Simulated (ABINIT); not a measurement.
BiClO:

```
Bi Cl O
1.0
     3.88551    0.00000    0.00000
     0.00000    3.88551    0.00000
     0.00000    0.00000    7.34890
Bi Cl O
2 2 2
Direct
  0.00000 0.50000 0.67096
  0.50000 0.00000 0.32904
  0.50000 0.00000 0.85280
  0.00000 0.50000 0.14720
  0.50000 0.50000 0.50000
  0.00000 0.00000 0.50000
```

Base run:

```yaml
Program: ABINIT 10.8.3 (patched build)
Functional: PBEsol
Potentials_or_basis: JTH PAW PBE v2.0
Cutoff: 680 eV
k_mesh: 6 × 6 × 3
Occupations: fermi-dirac, width 0.05 eV
Spin: no spin polarisation
```

Its results: band gap on the k mesh 2.70 eV, indirect (least direct gap 3.07 eV); pressure -0.6 GPa; largest force 0.109 eV/Å.

**Question.** The run is repeated on the same cell with these changes: k mesh from 6 × 6 × 3 to 4 × 4 × 2. What comes out?

**Answer.** Band gap on the k mesh 2.60 eV, indirect (least direct gap 2.90 eV); pressure -0.6 GPa; largest force 0.110 eV/Å.

Caveats: some runs use coarse meshes; the PAW data sets were made with another functional, which shifts forces and pressure a little; spin-orbit coupling is left out, which as a rule narrows the gap of such compounds by several tenths of an eV; an odd mesh through Γ misses points on the zone boundary, where band edges often lie (some runs).

Time and hardware: of two timed runs behind this (PBEsol single point; inputs of 6 atoms), the shorter needed 2.1 min of wall time and the longer 4.1 min, on one thread of Arm Neoverse V1. Launch command: `abinit run.abi > log 2>&1`. The hosts were shared, so the times are rough.
